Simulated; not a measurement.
**Fe: the effect of functional**

The system is Fe.

```
Fe
1.0
    -1.44300    1.44300    1.44300
     1.44300   -1.44300    1.44300
     1.44300    1.44300   -1.44300
Fe
1
Direct
  0.00000 0.00000 0.00000
```

Alike in all runs:

- Program: an electronic-structure code
- Task: band structure
- Potentials or basis: all-electron LAPW, scalar-relativistic
- Cutoff: 303 eV (chosen from the basis error)
- Basis error allowed: 0.001 eV/atom
- k mesh: 13 × 13 × 13
- Occupations: fermi-dirac, width 0.05 eV
- Spin: collinear spin, ferromagnetic start
- Starting moments: [3.0] μB

Question: One run gave: pressure -4.0 GPa; moment 2.65 μB. Which functional did it use?
A. r2SCAN
B. PBEsol
C. PBE
D. LDA

Answer: A.

```csv
functional,pressure (GPa),moment (μB)
PBEsol,-18.1,2.25
LDA,-26.1,2.20
r2SCAN,-4.0,2.65
PBE,-9.8,2.24
```

Time and hardware: 4 timed runs behind this took 7.5 to 14 s of wall time each, on 2 threads of Arm Neoverse V2. The hosts were shared, and the program was a development build.
